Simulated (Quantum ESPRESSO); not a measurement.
Input of a Quantum ESPRESSO 7.5 run:

File pw.in:

```
&CONTROL
  calculation = 'scf'
  prefix = 'pwscf'
  outdir = './tmp'
  pseudo_dir = './pseudo'
  tprnfor = .true.
  tstress = .true.
  disk_io = 'low'
/
&SYSTEM
  ibrav = 0
  nat = 2
  ntyp = 2
  ecutwfc = 48
  nbnd = 9
  occupations = 'smearing'
  smearing = 'fd'
  degauss = 0.00367493
/
&ELECTRONS
  conv_thr = 4d-10
  electron_maxstep = 120
  mixing_beta = 0.5
/
ATOMIC_SPECIES
P     30.9738 P.upf
Al    26.9815 Al.upf
CELL_PARAMETERS angstrom
   0.0000000000    2.7255000000    2.7255000000
   2.7255000000    0.0000000000    2.7255000000
   2.7255000000    2.7255000000    0.0000000000
ATOMIC_POSITIONS crystal
P      0.7500000000    0.7500000000    0.7500000000
Al     0.0000000000    0.0000000000    0.0000000000
K_POINTS automatic
6 6 6 0 0 0
```

Contents of nscf.in:

```
&CONTROL
  calculation = 'nscf'
  prefix = 'pwscf'
  outdir = './tmp'
  pseudo_dir = './pseudo'
  disk_io = 'low'
/
&SYSTEM
  ibrav = 0
  nat = 2
  ntyp = 2
  ecutwfc = 48
  nbnd = 6
  occupations = 'smearing'
  smearing = 'fd'
  degauss = 0.00367493
  nosym = .true.
  noinv = .true.
/
&ELECTRONS
  conv_thr = 1d-09
  electron_maxstep = 120
  mixing_beta = 0.5
  diago_full_acc = .true.
/
ATOMIC_SPECIES
P     30.9738 P.upf
Al    26.9815 Al.upf
CELL_PARAMETERS angstrom
   0.0000000000    2.7255000000    2.7255000000
   2.7255000000    0.0000000000    2.7255000000
   2.7255000000    2.7255000000    0.0000000000
ATOMIC_POSITIONS crystal
P      0.7500000000    0.7500000000    0.7500000000
Al     0.0000000000    0.0000000000    0.0000000000
K_POINTS crystal
125
  0.00000000   0.00000000   0.00000000 8.00000000e-03
  0.00000000   0.00000000   0.20000000 8.00000000e-03
  0.00000000   0.00000000   0.40000000 8.00000000e-03
  0.00000000   0.00000000   0.60000000 8.00000000e-03
  0.00000000   0.00000000   0.80000000 8.00000000e-03
  0.00000000   0.20000000   0.00000000 8.00000000e-03
[... 117 lines left out ...]
  0.80000000   0.80000000   0.60000000 8.00000000e-03
  0.80000000   0.80000000   0.80000000 8.00000000e-03
```

The input pw2wan.in:

```
&INPUTPP
  prefix = 'pwscf'
  outdir = './tmp'
  seedname = 'w'
  write_mmn = .true.
  write_amn = .true.
  scdm_proj = .true.
  scdm_entanglement = 'isolated'
/
```

bands.in

```
&CONTROL
  calculation = 'bands'
  prefix = 'pwscf'
  outdir = './tmp'
  pseudo_dir = './pseudo'
  disk_io = 'low'
/
&SYSTEM
  ibrav = 0
  nat = 2
  ntyp = 2
  ecutwfc = 48
  nbnd = 6
  occupations = 'smearing'
  smearing = 'fd'
  degauss = 0.00367493
/
&ELECTRONS
  conv_thr = 1d-08
  electron_maxstep = 120
  mixing_beta = 0.5
  diago_full_acc = .true.
/
ATOMIC_SPECIES
P     30.9738 P.upf
Al    26.9815 Al.upf
CELL_PARAMETERS angstrom
   0.0000000000    2.7255000000    2.7255000000
   2.7255000000    0.0000000000    2.7255000000
   2.7255000000    2.7255000000    0.0000000000
ATOMIC_POSITIONS crystal
P      0.7500000000    0.7500000000    0.7500000000
Al     0.0000000000    0.0000000000    0.0000000000
K_POINTS crystal
77
  0.00000000   0.00000000   0.00000000 1
  0.04166700   0.00000000   0.04166700 1
  0.08333300   0.00000000   0.08333300 1
  0.12500000   0.00000000   0.12500000 1
  0.16666700   0.00000000   0.16666700 1
  0.20833300   0.00000000   0.20833300 1
  0.25000000   0.00000000   0.25000000 1
  0.29166700   0.00000000   0.29166700 1
  0.33333300   0.00000000   0.33333300 1
  0.37500000   0.00000000   0.37500000 1
  0.41666700   0.00000000   0.41666700 1
  0.45833300   0.00000000   0.45833300 1
  0.50000000   0.00000000   0.50000000 1
  0.50000000   0.04166700   0.54166700 1
  0.50000000   0.08333300   0.58333300 1
  0.50000000   0.12500000   0.62500000 1
  0.50000000   0.16666700   0.66666700 1
  0.50000000   0.20833300   0.70833300 1
  0.50000000   0.25000000   0.75000000 1
  0.46875000   0.28125000   0.75000000 1
  0.43750000   0.31250000   0.75000000 1
  0.40625000   0.34375000   0.75000000 1
  0.37500000   0.37500000   0.75000000 1
  0.34615400   0.34615400   0.69230800 1
  0.31730800   0.31730800   0.63461500 1
  0.28846200   0.28846200   0.57692300 1
  0.25961500   0.25961500   0.51923100 1
  0.23076900   0.23076900   0.46153800 1
  0.20192300   0.20192300   0.40384600 1
  0.17307700   0.17307700   0.34615400 1
  0.14423100   0.14423100   0.28846200 1
  0.11538500   0.11538500   0.23076900 1
  0.08653800   0.08653800   0.17307700 1
  0.05769200   0.05769200   0.11538500 1
  0.02884600   0.02884600   0.05769200 1
  0.00000000   0.00000000   0.00000000 1
  0.05000000   0.05000000   0.05000000 1
  0.10000000   0.10000000   0.10000000 1
  0.15000000   0.15000000   0.15000000 1
  0.20000000   0.20000000   0.20000000 1
  0.25000000   0.25000000   0.25000000 1
  0.30000000   0.30000000   0.30000000 1
  0.35000000   0.35000000   0.35000000 1
  0.40000000   0.40000000   0.40000000 1
  0.45000000   0.45000000   0.45000000 1
  0.50000000   0.50000000   0.50000000 1
  0.51785700   0.46428600   0.51785700 1
  0.53571400   0.42857100   0.53571400 1
  0.55357100   0.39285700   0.55357100 1
  0.57142900   0.35714300   0.57142900 1
  0.58928600   0.32142900   0.58928600 1
  0.60714300   0.28571400   0.60714300 1
  0.62500000   0.25000000   0.62500000 1
  0.59375000   0.25000000   0.65625000 1
  0.56250000   0.25000000   0.68750000 1
  0.53125000   0.25000000   0.71875000 1
  0.50000000   0.25000000   0.75000000 1
  0.50000000   0.28125000   0.71875000 1
  0.50000000   0.31250000   0.68750000 1
  0.50000000   0.34375000   0.65625000 1
  0.50000000   0.37500000   0.62500000 1
  0.50000000   0.40625000   0.59375000 1
  0.50000000   0.43750000   0.56250000 1
  0.50000000   0.46875000   0.53125000 1
  0.50000000   0.50000000   0.50000000 1
  0.48214300   0.48214300   0.53571400 1
  0.46428600   0.46428600   0.57142900 1
  0.44642900   0.44642900   0.60714300 1
  0.42857100   0.42857100   0.64285700 1
  0.41071400   0.41071400   0.67857100 1
  0.39285700   0.39285700   0.71428600 1
  0.37500000   0.37500000   0.75000000 1
  0.62500000   0.25000000   0.62500000 1
  0.59375000   0.18750000   0.59375000 1
  0.56250000   0.12500000   0.56250000 1
  0.53125000   0.06250000   0.53125000 1
  0.50000000   0.00000000   0.50000000 1
```

File w.win:

```
num_wann = 4
num_bands = 4
auto_projections = true
num_iter = 0
conv_tol = 1.0d-9
conv_window = 4
num_print_cycles = 40
fermi_energy = 5.6105
bands_plot = true
write_hr = true
mp_grid = 5 5 5
exclude_bands = 5-6
begin unit_cell_cart
ang
  0.0000000000   2.7255000000   2.7255000000
  2.7255000000   0.0000000000   2.7255000000
  2.7255000000   2.7255000000   0.0000000000
end unit_cell_cart
begin atoms_frac
P    0.7500000000   0.7500000000   0.7500000000
Al   0.0000000000   0.0000000000   0.0000000000
end atoms_frac
begin kpoint_path
G   0.0000000000   0.0000000000   0.0000000000  X   0.5000000000   0.0000000000   0.5000000000
X   0.5000000000   0.0000000000   0.5000000000  W   0.5000000000   0.2500000000   0.7500000000
W   0.5000000000   0.2500000000   0.7500000000  K   0.3750000000   0.3750000000   0.7500000000
K   0.3750000000   0.3750000000   0.7500000000  G   0.0000000000   0.0000000000   0.0000000000
G   0.0000000000   0.0000000000   0.0000000000  L   0.5000000000   0.5000000000   0.5000000000
L   0.5000000000   0.5000000000   0.5000000000  U   0.6250000000   0.2500000000   0.6250000000
U   0.6250000000   0.2500000000   0.6250000000  W   0.5000000000   0.2500000000   0.7500000000
W   0.5000000000   0.2500000000   0.7500000000  L   0.5000000000   0.5000000000   0.5000000000
L   0.5000000000   0.5000000000   0.5000000000  K   0.3750000000   0.3750000000   0.7500000000
U   0.6250000000   0.2500000000   0.6250000000  X   0.5000000000   0.0000000000   0.5000000000
end kpoint_path
bands_num_points = 12
begin kpoints
  0.00000000   0.00000000   0.00000000
  0.00000000   0.00000000   0.20000000
  0.00000000   0.00000000   0.40000000
  0.00000000   0.00000000   0.60000000
  0.00000000   0.00000000   0.80000000
  0.00000000   0.20000000   0.00000000
[... 117 lines left out ...]
  0.80000000   0.80000000   0.60000000
  0.80000000   0.80000000   0.80000000
end kpoints
```

Potentials or basis: PseudoDojo 0.4.1 SR LDA stringent.

Command:

```bash
$ OMP_NUM_THREADS=1 pw.x -in pw.in > pw.out
$ OMP_NUM_THREADS=1 pw.x -in nscf.in > nscf.out
$ wannier90.x -pp w
$ OMP_NUM_THREADS=1 pw2wannier90.x -in pw2wan.in > pw2wan.out
$ wannier90.x w
$ OMP_NUM_THREADS=1 pw.x -in bands.in > bands.out
```

Question: What does it give for the total Wannier spread?

Answer: 6.69 Å² over 4 functions.

Question: Estimate the RMS miss of the Wannier bands.

Answer: 0.059 eV.

Question: Estimate the band gap on the k mesh.

Answer: 1.44 eV, indirect (least direct gap 3.13 eV).

Question: Predict the pressure.

Answer: -1.1 GPa.

Question: Predict the band gap along the path.

Answer: 1.44 eV, indirect (least direct gap 3.13 eV).

Wannier functions:
```tsv
function	nearest atom	distance (Å)	spread (Å²)	on-site energy from the reference level (eV)
1	1 P	0.81	1.70	-5.10
2	1 P	0.81	1.67	-5.20
3	1 P	0.81	1.68	-5.18
4	1 P	0.82	1.65	-5.29
```

**What was measured.**

From a printed reference work, data compilation, for a bulk crystal of AlP at 4.2 K: band gap 2.505 eV (indirect).

A measured gap of AlP is 2.505 eV (indirect; 4.2 K; a printed reference work, data compilation); the calculated 1.44 eV misses it by -1.06 eV. The value is that of LDA, without temperature or zero-point motion. Semilocal functionals fall short of measured gaps as a rule.

Timing: the Quantum ESPRESSO run behind this (2 atoms in its input) took 14 s of wall time on one thread of AMD EPYC 9R45 (Zen 5). The host was shared with other jobs, which can slow a run.
